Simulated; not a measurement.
Computed with DFT PBE, scalar-relativistic, plane waves, PAW. All cells share a 420 eV cutoff and Γ-centred k meshes spaced at most 0.3 Å⁻¹ (0.19 for metals, 2π included).

These are static lattice energies at zero pressure. Larger cells and other orderings weren't all tried, so the list isn't exhaustive. The k mesh leaves about 4 meV/atom of noise in metals. No run is spin-polarised.

3 distinct structures were compared, and 2 of them are shown here.

Q: Order these relaxed structures of Ca2InN by energy, lowest first, with the energy over the lowest of them.
A.

Space group I-42d (No. 122). a = 7.065 Å, b = 7.065 Å, c = 8.701 Å, α = 90.00°, β = 90.00°, γ = 90.00°
| atom | site | symmetry | x | y | z |
| --- | --- | --- | --- | --- | --- |
| Ca | 8d | .2. | 0.1244 | 0.2500 | 0.1250 |
| In | 4b | -4.. | 0.0000 | 0.0000 | 0.5000 |
| N | 4a | -4.. | 0.0000 | 0.0000 | 0.0000 |

B.

Space group Cmcm (No. 63). a = 3.501 Å, b = 20.433 Å, c = 5.010 Å, α = 90.00°, β = 90.00°, γ = 90.00°
| atom | site | symmetry | x | y | z |
| --- | --- | --- | --- | --- | --- |
| Ca | 4c | m2m | 0.5000 | 0.7189 | 0.2500 |
| Ca | 4c | m2m | 0.5000 | 0.8778 | 0.2500 |
| In | 4c | m2m | 0.5000 | 0.5398 | 0.2500 |
| N | 4c | m2m | 0.0000 | 0.8003 | 0.2500 |

A: B (0 meV/atom), A (324 meV/atom).

Wall time of the runs, where recorded: PBE relaxation (2 atoms), 25 s; PBE cell relaxation (5 runs), 10 s to 10 min each. They ran on one thread of various AMD EPYC, Arm Neoverse and Intel Xeon processors (where recorded). The times give a sense of scale, and aren't a controlled comparison. Some hosts were shared, and the program was a development build.
